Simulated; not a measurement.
**NaHF2: squeezing one contact**

An exercise on one series of results from a longer session: the logs are not shown, and one member is left open.

Program: an electronic-structure code. Level of theory: DFT PBE, with the methods named in each step. These are calculated values, not measurements.

## The starting structure

The structure is trigonal, space group R-3m (No. 166). Conventional cell: a = 3.474 Å, b = 3.474 Å, c = 13.750 Å, α = 90.00°, β = 90.00°, γ = 120.00°. Na (site symmetry -3m) has 6 F at 2.32 Å as nearest neighbours. H (site symmetry -3m) is surrounded by 2 F at 1.13 Å. Around F (site symmetry 3m) lie 1 H at 1.13 Å.

Structure file:

```cif
data_structure
_symmetry_space_group_name_H-M 'R-3m:H'
_symmetry_Int_Tables_number 166
_cell_length_a 3.4740
_cell_length_b 3.4740
_cell_length_c 13.7500
_cell_angle_alpha 90.000
_cell_angle_beta 90.000
_cell_angle_gamma 120.000
_cell_volume 143.71
loop_
_atom_site_label
_atom_site_type_symbol
_atom_site_symmetry_multiplicity
_atom_site_Wyckoff_symbol
_atom_site_fract_x
_atom_site_fract_y
_atom_site_fract_z
_atom_site_occupancy
Na1 Na 3 a 0.00000 0.00000 0.00000 1
H1 H 3 b 0.66667 0.33333 0.83333 1
F1 F 6 c 0.66667 0.33333 0.75093 1
```

The file gives the conventional cell by its symmetry; the runs use the cell typed in the input.

Atoms are numbered in the order of the input: Na1, H2, F3, F4.

Set-up of the first run:

Input file input.yaml:

```yaml
crystal:
  lattice:
    - [1.737, 1.0028574176, 4.5833333333]
    - [-1.737, 1.0028574176, 4.5833333333]
    - [0.0, -2.0057148352, 4.5833333333]
  atoms:
    - { symbol: Na, position: [0.0, 0.0, 0.0] }
    - { symbol: H, position: [0.5, 0.5, 0.5] }
    - { symbol: F, position: [0.4176, 0.4176, 0.4176] }
    - { symbol: F, position: [0.5824, 0.5824, 0.5824] }
kpoints:
  mp_grid: { grid: [7, 7, 7] }
scf:
  occupations: { method: fermi_dirac, width: 0.03 }
hamiltonian:
  xc: pbe
  pseudopotentials: { kind: all_electron, lapw: { basis_error: 0.001 } }
output:
  forces: true
  stress: true
  eigenvalues: true
  populations: true
```

Run with:

```
> dft run input.yaml --threads 1 --pin off --max-ram 3072MiB --backend cpu --events-out ev --progress --plain --runs-dir out
```

Steps of the session up to this table: The bond as given, LAPW; Shortest bond scaled by 1.05, LAPW; Shortest bond scaled by 0.95, LAPW; Shortest bond scaled by 0.9, LAPW; Shortest bond scaled by 0.7, LAPW; Shortest bond scaled by 0.7, crystal datasets.

One of the session's tables, all rows but one given; the rest of the session is left out.

```
             method  length (Å)  F from the given length (eV/cell)  force along the bond (eV/Å)  pressure (GPa)  gap on the k mesh (eV)  largest force (eV/Å)
               LAPW       0.793                              1.719                       16.586           19.09                    6.07                17.759
               LAPW       1.020                              0.098                        1.844            4.52                    6.77                 2.275
               LAPW       1.076                              0.025                        0.797            3.02                    6.91                 1.071
               LAPW       1.133                              0.000                        0.148            2.02                    6.97                 0.296
               LAPW       1.190                              0.004                       -0.260            1.44                    6.89                 0.325
                PAW       0.793                              1.708                       16.370           18.81                    6.08                17.521
                PAW       1.020                              0.098                        1.854            4.55                    6.77                 2.291
                PAW       1.076                                  ?                            ?               ?                       ?                     ?
                PAW       1.133                              0.000                        0.148            2.01                    6.97                 0.296
                PAW       1.190                              0.004                       -0.252            1.43                    6.90                 0.315
PAW (source dft)       0.793                                  –                       16.673           19.17                    6.07                17.845
   crystal datasets       0.793                                  –                       16.584           19.09                    6.07                17.757
```

Estimate the missing values for PAW, 1.076.

The run gave: F from the given length (eV/cell): 0.025; force along the bond (eV/Å): 0.797; pressure (GPa): 3.02; gap on the k mesh (eV): 6.92; largest force (eV/Å): 1.074.

Limits of these values: Warnings in the runs' records: crystal datasets made.

Time and hardware: 12 timed runs behind this (inputs of 4 atoms) needed 2.9 s to 2.7 min of wall time each (median 26 s), on one thread of Arm Neoverse V1. The hosts were shared with other jobs. The program was a development build.
